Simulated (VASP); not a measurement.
A run of VASP 6.6.1 is set up as follows.

INCAR

```
PREC = Accurate
ENCUT = 520
EDIFF = 1E-6
ISMEAR = 0
SIGMA = 0.014
LREAL = False
LASPH = True
NELM = 120
ALGO = Normal
ISIF = 2
LWAVE = False
LCHARG = False
ISPIN = 2
MAGMOM = 5 0
LORBIT = 11
LMAXMIX = 6
GGA = PE
NBANDS = 24
```

The input KPOINTS:

```
regular mesh
0
Gamma
  9 9 9
```

Contents of POSCAR:

```
DyN
1.0
    0.0000000000      2.4525000000      2.4525000000
    2.4525000000      0.0000000000      2.4525000000
    2.4525000000      2.4525000000      0.0000000000
Dy N
1 1
Direct
    0.0000000000      0.0000000000      0.0000000000
    0.5000000000      0.5000000000      0.5000000000
```

Potentials or basis: VASP PAW PBE potentials, release 64 (Dy, N).

Command:

```sh
$ cat potpaw_PBE.64/Dy/POTCAR potpaw_PBE.64/N/POTCAR > POTCAR
$ mpirun -np 1 vasp_std > vasp.out
```

Task: What does it give for the site moments?

Result: Dy +4.84; N +0.04 μB.

Task: Predict the net moment.

Result: 5.01 μB per cell.

Task: Estimate the pressure.

Result: -1.5 GPa.

Caveat: the magnetic or orbital state may not be the lowest. The state reached can hang on the start; a lower one may exist.

Time and hardware: the PBE single point behind this (2 atoms in its input) needed 4.4 min on one MPI rank of AMD EPYC 7R43 (Zen 3). The host was shared with other jobs.
